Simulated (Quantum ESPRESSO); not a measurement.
## SiC (Moissanite 3C): from the cell to the phonon bands

Wanted: phonon bands, density of states and zone-centre response of SiC (Moissanite 3C).

Calculated with Quantum ESPRESSO 7.5; DFT PBE, scalar-relativistic, plane waves, PseudoDojo norm-conserving pseudopotentials.

The experiments to compare with:

For SiC, 3C polytype (zincblende) (single crystals from silicon oxide and carbon black reaction at 2800 K, annealed in air), “On melting of silicon carbide under pressure” (2012, arxiv:1210.3244) quotes earlier work: lattice constant a (a of cubic 3C-SiC starting crystals) 4.357 Å [Starting-material characterisation; no method, uncertainty or temperature given].

For SiC, cubic 3C zincblende (literature value), “Insight into the structural, elastic and electronic properties of a new orthorhombic 6O-SiC polytype” (2020, pmc:7200658) quotes earlier work: band gap (indirect gap) 2.4 eV [literature value; measurement temperature and method not stated].

“Infrared properties of SiC particles” (1999, arxiv:astro-ph/9903031) quotes from earlier work for SiC, 3C (beta, cubic zinc blende) (literature average; scatter up to 0.2): ε∞ (high-frequency dielectric constant) 6.49 [average of published experimental values; polytype label garbled in the row, 3C inferred …].

For SiC, zincblende 3C (polycrystalline, some 6H present) (un-implanted polycrystalline wafer, mainly 3C with some 6H), “The effects of helium, strontium, and silver triple ions implanted into SiC” (2023, pmc:10585298) gives, by Raman spectroscopy, 532 nm: Raman mode (TO, upper component of the split transverse peak) about 794.3 cm⁻¹ [polycrystalline mixed 3C/6H wafer; TO peak is split, unlike ideal 3C].

“Optical properties of silicon carbide for astrophysical applications I. New laboratory infrared reflectance spectra and optical constants” (2008, arxiv:0803.1210) reports for SiC, 3C (zinc blende), by FTIR reflectance, classical dispersion analysis (high-purity CVD 3C-SiC wafer, 292 K): infrared mode (TO at Gamma) about 797.5 cm⁻¹ [TO position from reflectance band and dispersion fit; imperfect surface polish].

## (1) The starting structure

It takes space group F-43m (No. 216, cubic). The conventional cell has a = 4.358 Å, b = 4.358 Å, c = 4.358 Å, α = 90.00°, β = 90.00°, γ = 90.00°. Si has 4 C at 1.89 Å nearest. Nearest to C lie 4 Si at 1.89 Å. Farther neighbours are not listed.

## (2) A probe with smearing

Before anything dear is run, a loose run with smearing shows whether this is a metal and how far the cell is from rest.

File probe.in:

```
&CONTROL
  calculation = 'scf'
  prefix      = 'x'
  outdir      = './tmp'
  pseudo_dir  = './pseudo'
  tprnfor     = .true.
  tstress     = .true.
  verbosity   = 'high'
/
&SYSTEM
  ibrav       = 2
  celldm(1)   = 8.23542645
  nat         = 2
  ntyp        = 2
  ecutwfc     = 90.0
  occupations = 'smearing'
  smearing    = 'gaussian'
  degauss     = 0.01
/
&ELECTRONS
  conv_thr         = 1.0d-07
  mixing_beta      = 0.7
  electron_maxstep = 100
/
ATOMIC_SPECIES
 Si     28.0850  Si.upf
 C      12.0110  C.upf
ATOMIC_POSITIONS crystal
 Si     0.000000000   0.000000000   0.000000000
 C      0.250000000   0.250000000   0.250000000
K_POINTS automatic
 8 8 8 0 0 0
```

Launch:

```sh
OMP_NUM_THREADS=1 mpirun -n 4 pw.x -nk 4 -in probe.in > probe.out
```

The program printed:

```text
[banners, grids, parts of the stress and lines that vanish by symmetry left out]
Program PWSCF v.7.5
     bravais-lattice index     =            2
     lattice parameter (alat)  =       8.2354  a.u.
[...]
kinetic-energy cutoff     =      90.0000  Ry
     charge density cutoff     =     360.0000  Ry
     scf convergence threshold =      1.0E-07
[...]
Exchange-correlation= PBE
                           (   1   4   3   4   0   0   0)
[...]
24 Sym. Ops. (no inversion) found
[...]
(     0          1          0      )
                  (     0          0          1      )
[...]
(  0.0000000  1.0000000  0.0000000 )
                  (  0.0000000  0.0000000  1.0000000 )
[...]
(     1          0         -1      )
                  (     0          0         -1      )
[...]
(  0.0000000  1.0000000  0.0000000 )
[...]
(    -1          0          1      )
                  (    -1          0          0      )
[...]
(  0.0000000  0.0000000  1.0000000 )
                  (  0.0000000 -1.0000000  0.0000000 )
[...]
number of k points=    29  Gaussian smearing, width (Ry)=  0.0100
[...]
End of self-consistent calculation
[...]
the Fermi energy is    10.2971 ev
!    total energy              =     -20.54004111 Ry
[...]
convergence has been achieved in   8 iterations
[...]
atom    1 type  1   force =     0.00000000    0.00000000    0.00000000
     atom    2 type  2   force =     0.00000000    0.00000000    0.00000000
[...]
Total force =     0.000000     Total SCF correction =     0.000000
[...]
total   stress  (Ry/bohr**3)                   (kbar)     P=       32.83
[...]
XML data file, charge density, pseudopotentials, collected wavefunctions

   JOB DONE.
```

Elapsed: 3.2 s, on 4 MPI ranks of Arm Neoverse V1, shared host.

This step gave:

```yaml
volume_per_atom: 10.35 Å³
pressure: 3.283 GPa
gap_on_the_k_mesh: 1.362 eV
```

A gap of 1.4 eV opens on this mesh, so the crystal is taken as an insulator; the start stands at 3.3 GPa.

## (3) Relaxation

The relaxation runs at a cutoff a fifth above that of the response, since stress converges more slowly with the basis than frequencies do. Forces and stress are brought to rest with tight thresholds.

File relax.in:

```
&CONTROL
  calculation   = 'vc-relax'
  prefix        = 'x'
  outdir        = './tmp'
  pseudo_dir    = './pseudo'
  tprnfor       = .true.
  tstress       = .true.
  forc_conv_thr = 2.0d-05
  etot_conv_thr = 1.0d-07
  nstep         = 40
/
&SYSTEM
  ibrav       = 2
  celldm(1)   = 8.23542645
  nat         = 2
  ntyp        = 2
  ecutwfc     = 108
  occupations = 'fixed'
  nbnd        = 6
/
&ELECTRONS
  conv_thr         = 1.0d-11
  mixing_beta      = 0.7
  electron_maxstep = 100
/
&IONS
/
&CELL
  press_conv_thr = 0.2
/
ATOMIC_SPECIES
 Si     28.0850  Si.upf
 C      12.0110  C.upf
ATOMIC_POSITIONS crystal
 Si     0.000000000   0.000000000   0.000000000
 C      0.250000000   0.250000000   0.250000000
K_POINTS automatic
 10 10 10 0 0 0
```

Launch:

```sh
OMP_NUM_THREADS=1 mpirun -n 4 pw.x -nk 4 -in relax.in > relax.out
```

The program printed:

```text
[banners, grids, parts of the stress and lines that vanish by symmetry left out]
[banner, memory and clock lines left out]
Program PWSCF v.7.5

[...]
kinetic-energy cutoff     =     108.0000  Ry
     charge density cutoff     =     432.0000  Ry
     scf convergence threshold =      1.0E-11
[...]
energy convergence thresh.=      1.0E-07
     force convergence thresh. =      2.0E-05
     press convergence thresh. =      2.0E-01
     Exchange-correlation= PBE
                           (   1   4   3   4   0   0   0)
[...]
24 Sym. Ops. (no inversion) found
[...]
number of k points=    47
[...]
End of self-consistent calculation
[...]
highest occupied, lowest unoccupied level (ev):     9.4945   10.8572
!    total energy              =     -20.54012736 Ry
[...]
convergence has been achieved in  16 iterations
[...]
atom    1 type  1   force =     0.00000000    0.00000000    0.00000000
     atom    2 type  2   force =     0.00000000    0.00000000    0.00000000
     Total force =     0.000000     Total SCF correction =     0.000000
[...]
total   stress  (Ry/bohr**3)                   (kbar)     P=       32.73
[...]
number of bfgs steps    =   0
[...]
CELL_PARAMETERS (alat=  8.23542645)
[...]
ATOMIC_POSITIONS (crystal)
Si               0.0000000000        0.0000000000        0.0000000000
C                0.2500000000        0.2500000000        0.2500000000
[...]
New effective cutoffs (rho, wfc):  425.99  106.80
[...]
End of self-consistent calculation
[...]
highest occupied, lowest unoccupied level (ev):     9.2865   10.6639
!    total energy              =     -20.54035673 Ry
[...]
convergence has been achieved in  12 iterations
[...]
atom    1 type  1   force =    -0.00000000   -0.00000000   -0.00000000
     atom    2 type  2   force =     0.00000000   -0.00000000    0.00000000
     Total force =     0.000000     Total SCF correction =     0.000000
[...]
total   stress  (Ry/bohr**3)                   (kbar)     P=       -3.43
[...]
number of bfgs steps    =   1
[...]
CELL_PARAMETERS (alat=  8.23542645)
[...]
ATOMIC_POSITIONS (crystal)
Si              -0.0000000000       -0.0000000000        0.0000000000
C                0.2500000000        0.2500000000        0.2500000000
[...]
New effective cutoffs (rho, wfc):  426.44  106.91
[...]
End of self-consistent calculation
[...]
highest occupied, lowest unoccupied level (ev):     9.3063   10.6823
!    total energy              =     -20.54035942 Ry
[...]
convergence has been achieved in  10 iterations
[...]
atom    1 type  1   force =     0.00000000    0.00000000   -0.00000000
     atom    2 type  2   force =     0.00000000    0.00000000    0.00000000
     Total force =     0.000000     Total SCF correction =     0.000000
[...]
total   stress  (Ry/bohr**3)                   (kbar)     P=       -0.07
[...]
number of bfgs steps    =   2
[...]
small trust_radius: resetting bfgs history
[...]
CELL_PARAMETERS (alat=  8.23542645)
[...]
ATOMIC_POSITIONS (crystal)
Si              -0.0000000000       -0.0000000000        0.0000000000
C                0.2500000000        0.2500000000        0.2500000000
[...]
New effective cutoffs (rho, wfc):  426.46  106.91
[...]
End of self-consistent calculation
[...]
highest occupied, lowest unoccupied level (ev):     9.3068   10.6828
!    total energy              =     -20.54035942 Ry
[...]
convergence has been achieved in   5 iterations
[...]
atom    1 type  1   force =     0.00000000    0.00000000   -0.00000000
     atom    2 type  2   force =    -0.00000000   -0.00000000    0.00000000
     Total force =     0.000000     Total SCF correction =     0.000000
[...]
total   stress  (Ry/bohr**3)                   (kbar)     P=        0.01
[...]
bfgs converged in   4 scf cycles and   3 bfgs steps
[...]
End of BFGS Geometry Optimization
     Final enthalpy           =     -20.5403594194 Ry
     File ./tmp/x.bfgs deleted, as requested
[...]
CELL_PARAMETERS (alat=  8.23542645)
[...]
ATOMIC_POSITIONS (crystal)
Si              -0.0000000000       -0.0000000000        0.0000000000
C                0.2500000000        0.2500000000        0.2500000000
[...]
Final scf calculation at the relaxed structure.
[...]
kinetic-energy cutoff     =     108.0000  Ry
     charge density cutoff     =     432.0000  Ry
     scf convergence threshold =      1.0E-13
[...]
press convergence thresh. =      2.0E-01
     Exchange-correlation= PBE
                           (   1   4   3   4   0   0   0)
[...]
24 Sym. Ops. (no inversion) found
[...]
number of k points=    47
[...]
c_bands:  1 eigenvalues not converged
     c_bands:  1 eigenvalues not converged
     c_bands:  1 eigenvalues not converged
[...]
End of self-consistent calculation
[...]
highest occupied, lowest unoccupied level (ev):     9.3068   10.6828
!    total energy              =     -20.54036067 Ry
[...]
convergence has been achieved in  17 iterations
[...]
atom    1 type  1   force =     0.00000000    0.00000000    0.00000000
     atom    2 type  2   force =     0.00000000    0.00000000    0.00000000
     Total force =     0.000000     Total SCF correction =     0.000000
[...]
total   stress  (Ry/bohr**3)                   (kbar)     P=       -0.00
[...]
XML data file, charge density, pseudopotentials, collected wavefunctions
```

The job ended after 23 s (4 MPI ranks).

Relaxation path:

```
step  energy less that of the first step (eV)  largest force (eV/Å)  pressure (GPa)  volume (Å³)
   1                                   0.0000                0.0000            3.27        20.69
   2                                  -0.0031                0.0000           -0.34        21.04
   3                                  -0.0032                0.0000           -0.01        21.01
   4                                  -0.0032                0.0000            0.00        21.00
   5                                  -0.0032                0.0000            0.00        21.00
```

```
conventional cell, symmetrised  before  after  change
                         a (Å)   4.358  4.380  +0.5 %
                         b (Å)   4.358  4.380  +0.5 %
                         c (Å)   4.358  4.380  +0.5 %
              volume (Å³/atom)   10.35  10.50  +1.5 %
```

The relaxed structure:

```
CELL_PARAMETERS angstrom
-2.18993 0.00000 2.18993
0.00000 2.18993 2.18993
-2.18993 2.18993 0.00000
ATOMIC_POSITIONS crystal
Si 0.00000 0.00000 0.00000
C 0.25000 0.25000 0.25000
```

The last row of the table of steps is pw.x's closing run on a basis chosen anew for the final cell, so its energy can jump.

Read from the output:

```
volume per atom   : 10.50 Å³
pressure          : 0 GPa
gap on the k-mesh : 1.376 eV
```

The volume changes by +1.5 % from the cell with which this run began.

## (4) Ground state

The response is built on this ground state, so it is converged far tighter than an energy would need. With a gap, occupations are fixed, which also allows the response to an electric field.

File scf.in:

```
&CONTROL
  calculation = 'scf'
  prefix      = 'x'
  outdir      = './tmp'
  pseudo_dir  = './pseudo'
  tprnfor     = .true.
  tstress     = .true.
/
&SYSTEM
  ibrav       = 2
  celldm(1)   = 8.27673518
  nat         = 2
  ntyp        = 2
  ecutwfc     = 90.0
  occupations = 'fixed'
  nbnd        = 6
/
&ELECTRONS
  conv_thr         = 1.0d-12
  mixing_beta      = 0.7
  electron_maxstep = 100
/
ATOMIC_SPECIES
 Si     28.0850  Si.upf
 C      12.0110  C.upf
ATOMIC_POSITIONS crystal
 Si     0.000000000   0.000000000   0.000000000
 C      0.250000000   0.250000000   0.250000000
K_POINTS automatic
 12 12 12 0 0 0
```

Launch:

```sh
OMP_NUM_THREADS=1 mpirun -n 4 pw.x -nk 4 -in scf.in > scf.out
```

The program printed:

```text
[banners, grids, parts of the stress and lines that vanish by symmetry left out]
[banner, memory and clock lines left out]
Program PWSCF v.7.5

[...]
kinetic-energy cutoff     =      90.0000  Ry
     charge density cutoff     =     360.0000  Ry
     scf convergence threshold =      1.0E-12
[...]
Exchange-correlation= PBE
                           (   1   4   3   4   0   0   0)
[...]
24 Sym. Ops. (no inversion) found
[...]
number of k points=    72
[...]
c_bands:  1 eigenvalues not converged
[...]
End of self-consistent calculation
[...]
highest occupied, lowest unoccupied level (ev):     9.3066   10.6827
!    total energy              =     -20.54036039 Ry
[...]
convergence has been achieved in  22 iterations
[...]
atom    1 type  1   force =    -0.00000000    0.00000000   -0.00000000
     atom    2 type  2   force =     0.00000000    0.00000000    0.00000000
     Total force =     0.000000     Total SCF correction =     0.000000
[...]
total   stress  (Ry/bohr**3)                   (kbar)     P=        0.02
[...]
XML data file, charge density, pseudopotentials, collected wavefunctions
```

Elapsed: 9.1 s, on 4 MPI ranks; 36 s of CPU time.

This step gave:

| Item | Value |
| --- | --- |
| pressure | 0.002 GPa |

The cell stands at 0.002 GPa, close enough for phonons.

[end of part 1 of 5]

[Host names and launcher messages were left out of these logs when they were recorded.]

[Logs are printed without paths, hosts, clocks, repeated set-up lines and the standing remarks that a program may print on its own settings, such as how far it seeks lower states.]

[Hosts, paths, dates, database ids (printed as entryN), source tags and the programs' standing remarks are cut or masked in the printed files.]
